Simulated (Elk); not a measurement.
# LiH in Elk: the effect of functional

LiH:

```xyz
2
Lattice="0.0000 2.0368 2.0368 2.0368 0.0000 2.0368 2.0368 2.0368 0.0000" Properties=species:S:1:pos:R:3 pbc="T T T"
Li    0.0000    0.0000    0.0000
H     2.0368    2.0368    2.0368
```

Alike in all runs:

| Quantity | Value |
| --- | --- |
| Program | Elk 11.2.3 (patched build) |
| Task | band structure |
| Potentials or basis | APW+lo |
| rgkmax | 8 |
| k mesh | 11 × 11 × 11 |
| Occupations | fermi-dirac, width 0.05 eV |
| Spin | no spin polarisation |

```tsv
functional	gap on the mesh (eV)
PBEsol	2.97
LDA	?
TB-mBJ	5.22
```

Q: What does the run with functional LDA give?

A: gap on the mesh 2.85 eV.

Caveats: the mesh misses the band edges, which the band path finds closer together; this is a model potential without an energy functional, so only levels have meaning (some runs).

Wall time of the runs with 2 atoms in the input: LDA band structure, 6.1 s; PBEsol band structure, 8.8 s; TB-mBJ band structure, 12 s. They ran on 4 threads of Arm Neoverse V1. This isn't a like-for-like benchmark. The hosts were shared with other jobs, which can slow a run.
